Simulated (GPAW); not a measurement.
Runs of GPAW 26.7.0 on TiC. The structure is cubic, space group Fm-3m (No. 225). The conventional cell has a = 4.331 Å, b = 4.331 Å, c = 4.331 Å, α = 90.00°, β = 90.00°, γ = 90.00°. Ti (site symmetry m-3m) is surrounded by 6 C at 2.17 Å. Around C (site symmetry m-3m) lie 6 Ti at 2.17 Å. The cell is a database's computed one.

```csv
task,level,cell,optimizer,fmax,max steps,convergence,gap on the mesh (eV),pressure (GPa),relaxed volume (Å³/atom)
relaxation of cell and atoms,PBEsol+D3(BJ),relaxed,BFGS,0.02 eV/Å,60,density=1e-05 forces=0.0001,none,0.0,9.68
single point,PBEsol,"atoms moved at random, drawn with an rms of 0.05 Å",-,-,-,-,none,-5.4,-
relaxation of cell and atoms,PBEsol+D3,relaxed,BFGS,0.02 eV/Å,60,density=1e-05 forces=0.0001,none,0.3,9.76
single point,PBEsol,as given,-,-,-,-,none,(a),-
```

Alike in all rows: potentials or basis PAW data sets generated in the run's folder for this functional, pw; no spin polarisation; k mesh 11 × 11 × 11; cutoff (eV) 800; smearing fermi-dirac 0.05 eV.

Problem. Estimate the missing entries.

Solution. (a) -5.9.

Caveats: the real-space grid changes only in steps as the cell moves (some runs); pairwise dispersion overbinds metals, which lowers pressure and volume (some runs).

A gap of «none» marks a metal or a gap under the smearing width.

Runs at the PBE level aren't shown here.

Wall-clock times with 2 atoms in the input: PBEsol+D3 cell relaxation, 41 s on one thread of Arm Neoverse V2; PBEsol+D3(BJ) cell relaxation, 48 s on one thread of Arm Neoverse V2; PBEsol single point (2 runs), 21 s to 3.3 min each on one thread of Arm Neoverse V1. This isn't a like-for-like benchmark. The hosts were shared with other jobs, which can slow a run.
